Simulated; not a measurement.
# One structure, 3 elements: CaMg2, SrMg2, BaMg2

Plane-wave DFT with scalar-relativistic PAW potentials, cutoff 420 eV, Γ-centred meshes chosen by cell and gap, Gaussian smearing with energies taken to zero width. Every cell was relaxed (cell and atoms) in a run of its own, within the symmetry of its start. Functional: PBE.

All members share space group P6_3/mmc and the same sites; only the element on one set of sites changes (Ca, Sr, Ba). Members needn't be the stable form of their composition. Energies over the elements, where given, are against the elements' standard states in the same functional (H₂, N₂, O₂ and halogens uncorrected, Hg as a solid). The first member:

Space group P6_3/mmc (No. 194). a = 6.266 Å, b = 6.266 Å, c = 9.995 Å, α = 90.00°, β = 90.00°, γ = 120.00°
| atom | site | symmetry | x | y | z |
| --- | --- | --- | --- | --- | --- |
| Ca | 4f | 3m. | 0.3333 | 0.6667 | 0.0620 |
| Mg | 2a | -3m. | 0.0000 | 0.0000 | 0.0000 |
| Mg | 6h | mm2 | 0.8311 | 0.6621 | 0.2500 |

Question: How do size, gap and binding change down the group?

Answer:
```tsv
compound	V (Å³/atom)	a (Å)	c (Å)	energy over elements (eV/atom)
CaMg2	28.32	6.266	9.995	-0.122
SrMg2	31.41	6.488	10.341	-0.108
BaMg2	33.80	6.657	10.566	-0.096
```

Over the series the volume grows at each step down the group; all are metallic on the mesh; binding against the elements weakens.

Spin-orbit coupling is left out, which matters for the bands of heavy elements.

Run times: 7 timed runs behind this took 2.9 s to 4 min of wall time each (median 5.3 s), on one thread of AMD EPYC (Zen 3) or Arm Neoverse V2 (where recorded). Launch command of the longest: `dft run input.yaml --threads 1 --pin off --max-ram 2560MiB --backend cpu --events-out ev --progress --plain --runs-dir out`. Some hosts were shared, and the program was a development build.
